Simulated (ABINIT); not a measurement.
Runs of ABINIT 10.8.3 (patched build) on InTe. The structure is cubic, space group Fm-3m (No. 225). Conventional cell: a = 6.160 Å, b = 6.160 Å, c = 6.160 Å, α = 90.00°, β = 90.00°, γ = 90.00°. Around Te (site symmetry m-3m) lie 6 In at 3.08 Å. In (site symmetry m-3m) has 6 Te at 3.08 Å as nearest neighbours. 

| task | level | potentials or basis | spin | k mesh | cutoff (eV) | fine-grid cutoff | gap on the mesh (eV) | pressure (GPa) |
| --- | --- | --- | --- | --- | --- | --- | --- | --- |
| band structure | LDA | JTH PAW LDA v2.0 sp | off | 8 × 8 × 8 | 408 | 816.342 eV | none | (b) |
| single point | PBE | JTH PAW PBE v2.0 | off | 10 × 10 × 10 | 599 | 1197.3 eV | none | 2.7 |
| band structure | rPW86PBE | JTH PAW PBE v2.0 | off | 8 × 8 × 8 | 599 | 1197.3 eV | none | (a) |
| single point | PBE | JTH PAW PBE v2.0 | off | 8 × 8 × 8 | 599 | 1197.3 eV | none | 2.9 |
| band structure | SOGGA | JTH PAW PBE v2.0 | SOC, no magnetisation | 8 × 8 × 8 | 599 | 1197.3 eV | none | -0.8 |
| band structure | PBE | JTH PAW PBE v2.0 sp | off | 8 × 8 × 8 | 408 | 816.342 eV | none | - |

Alike in all rows: cell as given; smearing fermi-dirac 0.05 eV.

Q: Estimate the missing entries.

A: (a) 6.4; (b) -1.1.

Caveats: spin-orbit coupling is left out, which moves the levels of the heavy elements (some runs); this set keeps more shells in the core, which shifts pressures and gaps (some runs); the PAW data sets were made with another functional, which shifts forces and pressure a little (some runs).

A k mesh can miss the band edges, and rows without SOC leave out spin-orbit coupling on In, Te.

A gap of «none» marks a metal or a gap under the smearing width.

The runs don't all hold the same shells in valence.

Wall time of the runs with 2 atoms in the input: LDA band structure, 31 s; PBE single point (2 runs), 26 to 39 s each; PBE band structure, 42 s; rPW86PBE band structure, 90 s; SOGGA band structure with spin-orbit coupling, 6.4 min. They ran on one thread of Arm Neoverse V1. Launch command: `abinit run.abi > log 2>&1`. The times give a sense of scale, and aren't a controlled comparison. The hosts were shared with other jobs.
